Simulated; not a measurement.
# Compressing B2O3: a fit and a missing row

B2O3, Cmc2_1, a = 7.809 Å, b = 4.617 Å, c = 4.132 Å. The structure is a COD entry; whether it is the stable form wasn't checked. The program: r2SCAN, PAW, 500 eV, Γ-centred 6×6×6 mesh on 10 atoms, Gaussian smearing 0.02 eV; no spin polarisation. Shape and atoms are relaxed at each volume; pressure is positive in compression.

```
V (Å³/atom) P (GPa)
      7.001        ?
      7.225     5.35
      7.448    -0.02
      7.672    -4.91
      7.895    -9.53
```

Problem. Take V0 = 7.448 Å³/atom, count pressures from its P0 = -0.02 GPa, fit the third-order Birch–Murnaghan form to the other rows, and predict the missing pressure.

Solution. With the Eulerian strain f = ½[(V0/V)^(2/3) − 1] and y = (P − P0)/[3f(1 + 2f)^(5/2)], the form is the line y = B0 + 1.5 B0 (B0′ − 4) f. Rows (f, y): 0.01024, 166.2; -0.00978, 175.1; -0.01906, 183.3. Means f = -0.006200, y = 174.87; Σ(Δf)² = 0.0004485, ΣΔfΔy = -0.2518; the slope is their ratio. y = 171.4 − 561.4 f GPa, so B0 = 171.4 GPa and B0′ = 4 + 2 × (-561.4)/(3 × 171.4) = 1.82. At V = 7.001, f = 0.02106, y = 159.58 and P = 11.16 GPa. The run gave 11.22 GPa, so the fit is 0.06 GPa too low, within twice the rms miss on the fitted rows (0.05 GPa). The form still works here, 33 % of the fitted range beyond its end. A B0′ outside 2 to 8 is unusual except in layered or molecular crystals, and here it hangs on few rows.

Cost: 5 runs of about 15 core-minutes in all, on Arm Neoverse V2 (shared hosts).